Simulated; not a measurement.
## GdCo$_{3}$B$_{2}$: relaxation

input.yaml:

```yaml
crystal:
  lattice:
    - [5.09111174, 0.0, 0.0]
    - [-2.54555587, 4.4090292, 0.0]
    - [0.0, 0.0, 3.04924884]
  atoms:
    - { symbol: Gd, position: [0.0, 0.0, 0.0], spin: 7.0 }
    - { symbol: B, position: [0.3333, 0.6667, 0.0] }
    - { symbol: B, position: [0.6666, 0.3333, 0.0] }
    - { symbol: Co, position: [0.5, 0.0, 0.5] }
    - { symbol: Co, position: [0.5, 0.5, 0.5] }
    - { symbol: Co, position: [0.0, 0.5, 0.5] }
kpoints:
  mp_grid: { grid: [4, 4, 6], shift: [0.5, 0.5, 0.5] }
magnetization:
  spin_polarized: true
scf:
  occupations: { method: cold, width: 0.0316 }
hamiltonian:
  pseudopotentials: { kind: paw }
  xc: pbe
  dispersion: d4
basis:
  ecutwfc: 420
output:
  forces: true
  stress: true
  eigenvalues: true
  write_density: true
  write_potential: true
  elf: true
  volumetric_format: npy
relax:
  max_steps: 40
  cell: {}
```

The command:

```bash
dft run input.yaml --threads 1 --pin off --max-ram 2560MiB --backend cpu --events-out ev --progress --plain --runs-dir out
```

Origin of the cell: a database entry, scaled a little.

Output (shortened):

```
Warning: crystal.symmetry: narrowed to the stabiliser of the k-point mesh — unitary ops 4 → 2; excluded 2 operations that carry a point of the 4×4×6 mesh (shift [0.5, 0.5, 0.5]) off the mesh […]
Pseudopotentials: kind: paw
Pseudopotential: Gd, paw, valence charge 18, recommended cutoff 420 eV (normal), Gd.paw
Pseudopotential: B, paw, valence charge 3, recommended cutoff 420 eV (normal), B.paw
Pseudopotential: Co, paw, valence charge 17, recommended cutoff 420 eV (normal), Co.paw
Functional definition: PBE
  exchange = pbe_x(kappa = kappa, mu = beta*pi^2/3)
  correlation = pbe_c(beta = beta)
Crystal: 6 atoms, lattice volume = 68.446 Å³
Basis set: ecut = 420 eV, 1325 PW (Γ), exchange–correlation on 72×72×48 points (8 copies of the dense FFT grid, shifted against one another)
Bands: 50, of which v1, the nominal top of the filled ones, is band 38 counted from 1 (37 counted from 0)
Symmetry: 2 space group operations
[… 8 lines left out …]
Initial density: superposition of atomic densities (chi_scale 0.1, normalization cell, long waves kept (reshape's long-wave potential 0.00 eV rms))
Starting moments: Σ|m| = 7 μB on 1 of 6 sites
Functional: x = pbe(κ = 0.804, μ = 0.219515), c = pbe(β = 0.066725)
SCF iter   1: F=—  HF=-25033.652465 eV  Δρ=1.38e-1  dr2=3.67e1  dr2_m=7.62e-2  M=6.828 μB ∫|m|=7.070 μB
SCF iter   2: F=—  HF=-25023.299866 eV  Δρ=2.49e-2  dr2=1.02e0  dr2_m=5.44e-2  M=6.822 μB ∫|m|=7.059 μB  defer=187
SCF iter   3: F=—  HF=-25024.036454 eV  Δρ=2.08e-2  dr2=2.08e-1  dr2_m=4.44e-2  M=6.829 μB ∫|m|=7.078 μB  defer=187
SCF iter   4: F=—  HF=-25026.364651 eV  Δρ=3.85e-2  dr2=1.76e0  dr2_m=6.72e-2  M=6.714 μB ∫|m|=7.257 μB  defer=187
SCF iter   5: F=—  HF=-25027.700737 eV  Δρ=1.63e-2  dr2=2.18e-1  dr2_m=2.87e-2  M=6.741 μB ∫|m|=7.306 μB  defer=191
SCF iter   6: F=—  HF=-25027.551357 eV  Δρ=1.62e-2  dr2=4.49e-1  dr2_m=2.43e-2  M=6.685 μB ∫|m|=7.392 μB  defer=193
SCF iter   7: F=—  HF=-25027.613464 eV  Δρ=7.37e-3  dr2=5.61e-2  dr2_m=6.28e-3  M=6.687 μB ∫|m|=7.454 μB  defer=193
SCF iter   8: F=—  HF=-25027.602880 eV  Δρ=4.68e-3  dr2=2.19e-2  dr2_m=1.11e-3  M=6.700 μB ∫|m|=7.476 μB  defer=209
SCF iter   9: F=—  HF=-25027.595618 eV  Δρ=2.79e-3  dr2=9.01e-3  dr2_m=1.71e-4  M=6.695 μB ∫|m|=7.501 μB  defer=209
SCF iter  10: F=—  HF=-25027.593307 eV  Δρ=7.70e-4  dr2=5.66e-4  dr2_m=7.21e-5  M=6.694 μB ∫|m|=7.507 μB  defer=209
[… 25 lines left out …]
SCF iter  36: F=—  HF=-25027.592376 eV  S|Δr|=    0.00e0  Δρ=2.13e-4  dr2=2.12e-6  dr2_m=2.68e-5  M=6.731 μB ∫|m|=7.487 μB  defer=209
SCF iter  37: F=—  HF=-25027.592353 eV  S|Δr|=    0.00e0  Δρ=1.31e-4  dr2=9.89e-6  dr2_m=5.25e-6  M=6.741 μB ∫|m|=7.479 μB  defer=209
SCF iter  38: F=—  HF=-25027.592354 eV  S|Δr|=    0.00e0  Δρ=2.04e-4  dr2=2.75e-5  dr2_m=6.13e-6  M=6.741 μB ∫|m|=7.478 μB  defer=209
SCF iter  39: F=—  HF=-25027.592351 eV  S|Δr|=    0.00e0  Δρ=1.18e-4  dr2=8.03e-6  dr2_m=2.97e-6  M=6.741 μB ∫|m|=7.477 μB  defer=209
SCF iter  40: F=—  HF=-25027.592348 eV  S|Δr|=    0.00e0  Δρ=7.87e-5  dr2=4.53e-6  dr2_m=1.29e-6  M=6.740 μB ∫|m|=7.477 μB  defer=209
SCF iter  41: F=—  HF=-25027.592349 eV  S|Δr|=    0.00e0  Δρ=6.95e-5  dr2=4.98e-6  dr2_m=8.56e-7  M=6.741 μB ∫|m|=7.476 μB  defer=209
SCF iter  42: F=—  HF=-25027.592349 eV  S|Δr|=    0.00e0  Δρ=7.26e-5  dr2=2.84e-6  dr2_m=9.58e-7  M=6.741 μB ∫|m|=7.476 μB  defer=209
SCF iter  43: F=—  HF=-25027.592349 eV  S|Δr|=    0.00e0  Δρ=6.43e-5  dr2=3.80e-6  dr2_m=5.60e-7  M=6.742 μB ∫|m|=7.475 μB  defer=209
SCF iter  44: F=—  HF=-25027.592349 eV  S|Δr|=    0.00e0  Δρ=2.58e-5  dr2=7.59e-7  dr2_m=4.74e-8  M=6.744 μB ∫|m|=7.473 μB  defer=209
SCF iter  45: F=-25027.592349 eV  HF=-25027.592349 eV  S|Δr|=    0.00e0  Δρ=3.73e-6  dr2=1.85e-8  dr2_m=2.31e-9  M=6.745 μB ∫|m|=7.473 μB
relax step   1: F+E_penalty+E_count = -25027.592349 eV  Δ(F+E_penalty+E_count) = +0.000e0 eV  max|allowed force component| = 6.067e-2 eV/Å  Δτ_max = 0.0000 Å  P = -12.455 GPa  Ω = 68.446 Å³ […]
relax step   2: F+E_penalty+E_count = -25027.760701 eV  Δ(F+E_penalty+E_count) = -1.684e-1 eV  max|allowed force component| = 9.764e-3 eV/Å  Δτ_max = 0.0042 Å  P = -3.064 GPa  Ω = 65.067 Å³ […]
relax step   3: F+E_penalty+E_count = -25027.773510 eV  Δ(F+E_penalty+E_count) = -1.281e-2 eV  max|allowed force component| = 2.566e-2 eV/Å  Δτ_max = 0.0024 Å  P = +0.093 GPa  Ω = 64.082 Å³ […]
relax step   4: F+E_penalty+E_count = -25027.779285 eV  Δ(F+E_penalty+E_count) = -5.775e-3 eV  max|allowed force component| = 1.747e-2 eV/Å  Δτ_max = 0.0019 Å  P = +0.605 GPa  Ω = 63.907 Å³ […]
relax step   5: F+E_penalty+E_count = -25027.779845 eV  Δ(F+E_penalty+E_count) = -5.601e-4 eV  max|allowed force component| = 2.302e-2 eV/Å  Δτ_max = 0.0026 Å  P = +0.203 GPa  Ω = 64.003 Å³ […]
relax step   6: F+E_penalty+E_count = -25027.780387 eV  Δ(F+E_penalty+E_count) = -5.418e-4 eV  max|allowed force component| = 3.254e-2 eV/Å  Δτ_max = 0.0054 Å  P = -0.040 GPa  Ω = 64.080 Å³ […]
relax step   7: F+E_penalty+E_count = -25027.780556 eV  Δ(F+E_penalty+E_count) = -1.695e-4 eV  max|allowed force component| = 3.303e-3 eV/Å  Δτ_max = 0.0034 Å  P = +0.027 GPa  Ω = 64.063 Å³ […]
relax step   8: F+E_penalty+E_count = -25027.780559 eV  Δ(F+E_penalty+E_count) = -2.651e-6 eV  max|allowed force component| = 7.292e-4 eV/Å  Δτ_max = 0.0004 Å  P = +0.005 GPa  Ω = 64.070 Å³ […]
relax step   9: F+E_penalty+E_count = -25027.776910 eV  Δ(F+E_penalty+E_count) = +3.649e-3 eV  max|allowed force component| = 6.954e-4 eV/Å  Δτ_max = 0.0000 Å  P = -0.036 GPa  Ω = 64.070 Å³  stress off target by 5.16e-2 GPa […]
relax step  10: F+E_penalty+E_count = -25027.776927 eV  Δ(F+E_penalty+E_count) = -1.680e-5 eV  max|allowed force component| = 1.580e-4 eV/Å  Δτ_max = 0.0001 Å  P = +0.011 GPa  Ω = 64.056 Å³ […]
relax step  11: F+E_penalty+E_count = -25027.776910 eV  Δ(F+E_penalty+E_count) = +1.664e-5 eV  max|allowed force component| = 1.571e-4 eV/Å  Δτ_max = 0.0000 Å  P = +0.011 GPa  Ω = 64.056 Å³  stress off target by 1.36e-2 GPa […]
SCF 11 converged in 10 iterations: F = -25027.776910 eV  dr2 = 4.53e-11
basis re-selected at this cell: Δ(F+E_penalty+E_count) = +1.664e-5 eV, ΔP = -0.000 GPa vs the last step (what re-selecting the basis moved, of the pressure what is left beyond the Pulay corre […]
SCF converged after 10 iterations
Stability not checked: this state was not tested for a lower state beside it, because cold or Methfessel-Paxton smearing, or corrected tetrahedra, fill the levels in a way that the test cannot read (fill_not_monotonic; […]
Magnetization: 6.8208 μB (40.9104 up, 34.0896 down)
Absolute magnetization: 7.3571 μB (∫|ρ↑−ρ↓|, with the PAW one-centre terms)
Spin contamination: 0.2308 ħ² per cell (⟨S²⟩ above its minimum at these occupations)
Per-site moments (μB) at R_I (Å): [(6.924523, 1.189505), (-0.010150, 0.851548), (-0.010150, 0.851547), (-0.007489, 0.853020), (-0.179995, 0.851547), (-0.012755, 0.853000)]
Free energy (F): -25027.776910 eV
Harris-Foulkes:  -25027.776910 eV  (|F-HF|=4.00e-11)
Internal energy: -25027.777739 eV  (E = F + TS)
E sigma→0 (E₀):  -25027.777186 eV
Entropy (-TS):   0.000829 eV (0.138 meV/atom)
Fermi energy:    18.143412 eV
--- Per-component energies (eV) ---
  E_band       = -594.008960
  E_kinetic    = 1879.336971
  E_local      = -11061.975569  (includes V_loc(G=0)·N_el)
  E_nonlocal   = 1667.888250
  E_hartree    = 4725.061499
  E_xc         = -782.394835
  E_vxc        = -955.492610  (∫ρ·V_xc dr)
  E_paw        = -11150.227596  (= ΣΔE_a)
  E_vpaw       = -1573.888715  (= ΣTr[D̂ρ^β])
  E_aug_tail   = 0.000301  (compensation charges beyond the density's cutoff)
  E_ewald      = -10302.927670
  E_disp       = -2.539090  (pairwise vdW)
  E_smearing   = 0.000829  (= −TS)
  Σ components = -25027.776910   (vs F -25027.776910, Δ=0.00e0)
--- Forces (eV/Å), atoms counted from 1 ---
  atom   1  Gd    -0.000015    -0.000001     0.000000
  atom   2  B      0.000157    -0.000076     0.000000
  atom   3  B     -0.000118     0.000086     0.000000
  atom   4  Co    -0.000006    -0.000006     0.000000
  atom   5  Co    -0.000011    -0.000000     0.000000
  atom   6  Co    -0.000007    -0.000003     0.000000
  max |Σ_I F_I| component: 1.55e-9 eV/Å
--- Stress (GPa, compression-positive) ---
        0.012520      -0.001963       0.000000
       -0.001963       0.010192       0.000000
        0.000000       0.000000       0.009042
  P = ⅓ Tr σ = 0.0106 GPa (0.106 kbar)
--- Relaxed structure (9 steps of the walk, 9 accepted, 2 SCFs on fresh bases) ---
  F+E_penalty+E_count = -25027.776910 eV   max|allowed force component| = 1.571e-4 eV/Å   (the final SCF, on the basis selected at the relaxed cell)
  cell:  # Å, volume = 64.0564 Å³
    - [5.002319, -0.003200, 0.0]
    - [-2.503931, 4.330475, 0.0]
    - [0.0, 0.0, 2.958126]
  atoms:
    - { symbol: Gd, position: [-1.611e-5, 7.867e-8, 0.0] }
    - { symbol: B, position: [0.333820, 0.666143, 0.0] }
    - { symbol: B, position: [0.666145, 0.333856, 0.0] }
    - { symbol: Co, position: [0.499984, 9.122e-8, 0.5] }
    - { symbol: Co, position: [0.499984, 0.500000, 0.5] }
    - { symbol: Co, position: [-1.656e-5, 0.500000, 0.5] }
```

Caveats: f shells without a U or exact exchange are poorly placed; no spin-orbit coupling, though heavy elements are present; one start, so the magnetic state may not be the lowest; the k mesh is coarse if the cell is a metal; the k mesh keeps only part of the crystal's symmetry; the relaxation held the start's symmetry, so the end may be a saddle point.

It ran for 3.2 min on 1 thread of Intel(R) Xeon(R) 6975P-C (Granite Rapids) (shared host), peak memory 0.47 GiB, from the program's own first density.
